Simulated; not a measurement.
The system is NaBi.

```
Bi Na
1.0
     3.40520    0.00000    0.00000
     0.00000    3.40520    0.00000
     0.00000    0.00000    4.86714
Bi Na
1 1
Direct
  0.00000 0.00000 0.00000
  0.50000 0.50000 0.50000
```

The cell is a database's computed one.

* Program: an electronic-structure code
* Task: relaxation of cell and atoms
* Functional: PBE
* Dispersion: D3(BJ)
* Potentials or basis: built-in PAW
* Cutoff: 420 eV (not typed: the program's choice for these potentials)
* k mesh: 8 × 8 × 6
* Occupations: fermi-dirac, width 0.05 eV
* Spin: no spin polarisation

At the start: volume 28.22 Å³/atom.

Task: Where does the relaxation end?

Result: It ends after 5 steps and the volume is 27.13 Å³/atom (-3.8 %); space group P4/mmm (No. 123, to 0.05 Å).

The path:
```
step  energy change (eV)  largest force (eV/Å)  volume (Å³)
   1              0.0000                0.0000        56.44
   2             -0.0079                0.0000        54.89
   3             -0.0091                0.0000        54.24
   4             -0.0091                0.0000        54.27
   5             -0.0088                0.0000        54.27
```

Final structure:
```
Bi Na
1.0
     3.38047    0.00000    0.00000
     0.00000    3.38047    0.00000
     0.00000    0.00000    4.74878
Bi Na
1 1
Direct
  0.00000 0.00000 0.00000
  0.50000 0.50000 0.50000
```

Caveat: the plane-wave basis is chosen anew once the cell has moved, so the energies of steps on either side of that aren't comparable; pairwise dispersion overbinds metals, which lowers pressure and volume.

Timing: the PBE+D3(BJ) cell relaxation behind this (2 atoms in its input) took 29 s on 2 threads of Intel Xeon at 2.5 GHz (Skylake/Cascade Lake), with a peak memory of 0.4 GiB. Command: `dft run input.yaml --threads 2 --pin off --max-ram 5632MiB --backend cpu --events-out ev --progress --plain --runs-dir out`. The host was shared, so the time is rough. The program was a development build.
